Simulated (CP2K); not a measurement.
The system is ScCd.

```
CELL_PARAMETERS angstrom
3.52626 0.00000 0.00000
0.00000 3.52626 0.00000
0.00000 0.00000 3.52626
ATOMIC_POSITIONS crystal
Cd 0.00000 0.00000 0.00000
Sc 0.50000 0.50000 0.50000
```

The cell comes from a database or a generator and needn't be the stable form of this composition.

| Quantity | Value |
| --- | --- |
| Program | CP2K 2026.2 |
| Task | single point |
| Functional | PBE |
| Potentials or basis | POTENTIAL_UZH Cd GTH-PBE-q12, Sc GTH-PBE-q11; TZVP-MOLOPT-PBE-GTH basis |
| Density cutoff | 6123 eV |
| k mesh | 8 × 8 × 8 |
| Occupations | fermi-dirac, width 0.05 eV |
| Spin | no spin polarisation |

On this cell: pressure 1.1 GPa; largest force zero by symmetry; band gap on the k mesh none (metal or under the smearing width).

The same run follows on a disturbed copy (atoms moved at random, drawn with an rms of 0.05 Å):

```
Cd Sc
1.0
     3.52626    0.00000    0.00000
     0.00000    3.52626    0.00000
     0.00000    0.00000    3.52626
Cd Sc
1 1
Direct
  0.00858 0.00888 0.00529
  0.50204 0.51411 0.50835
```

**Question.** What changes?

**Answer.** The energy (extrapolated to zero smearing) moves by +0.8 meV/atom; pressure 1.1 GPa; largest force 0.114 eV/Å; band gap on the k mesh none (metal or under the smearing width).

Forces in eV/Å, atoms in the order of the input:
```
Cd  -0.082  0.066  0.039
Sc   0.084 -0.068 -0.036
```

Caveats: the basis of atomic orbitals isn't converged, which shifts pressures, moduli and gaps.

Of two timed runs behind this (PBE single point; inputs of 2 atoms), the shorter needed 63 s of wall time and the longer 90 s, on one thread of Arm Neoverse V1. Launch command: `OMP_NUM_THREADS=1 cp2k.psmp -i sccd_scf.inp -o sccd_scf.out`. The hosts were shared with other jobs.
